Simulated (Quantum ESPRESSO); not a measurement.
Here is a Quantum ESPRESSO 7.5 calculation.

File pw.in:

```
&CONTROL
  calculation = 'scf'
  prefix = 'pwscf'
  outdir = './tmp'
  pseudo_dir = './pseudo'
  tprnfor = .true.
  tstress = .true.
  disk_io = 'nowf'
/
&SYSTEM
  ibrav = 0
  nat = 4
  ntyp = 2
  ecutwfc = 56
  ecutrho = 448
  nbnd = 34
  occupations = 'smearing'
  smearing = 'fd'
  degauss = 0.00367493
/
&ELECTRONS
  conv_thr = 8d-10
  electron_maxstep = 120
  mixing_beta = 0.5
/
ATOMIC_SPECIES
Te   127.6000 te_pbesol_v1.uspp.F.UPF
Cu    63.5460 cu_pbesol_v1.2.uspp.F.UPF
CELL_PARAMETERS angstrom
   3.1550000000    0.0000000000    0.0000000000
   0.0000000000    4.0920000000    0.0000000000
   0.0000000000    0.0000000000    6.9560000000
ATOMIC_POSITIONS crystal
Te     0.4987020000    0.5040930000    0.7800640000
Te    -0.0157250000   -0.0097370000    0.2275900000
Cu     0.5033850000   -0.0096930000    0.5441570000
Cu    -0.0071260000    0.5100610000    0.4559250000
K_POINTS automatic
8 7 4 0 0 0
```

Potentials or basis: GBRV 1.5 PBEsol.

Command:

```console
$ OMP_NUM_THREADS=1 mpirun -n 2 pw.x -nk 2 -in pw.in > pw.out
```

Question: Estimate the pressure.

Answer: -1.4 GPa.

Question: Estimate the band gap on the k mesh.

Answer: None (metal or under the smearing width).

Forces on the atoms (eV/Å):
```
Te  -0.026 -0.226 -0.117
Te   0.068  0.371 -0.184
Cu  -0.065  0.374  0.079
Cu   0.023 -0.519  0.222
```

Spin-orbit coupling is left out, which matters for the levels of Te.

Timing: the PBEsol single point behind this (4 atoms in its input) took 3.5 min of wall time on 2 MPI ranks of Arm Neoverse V2. The host was shared with other jobs, which can slow a run.
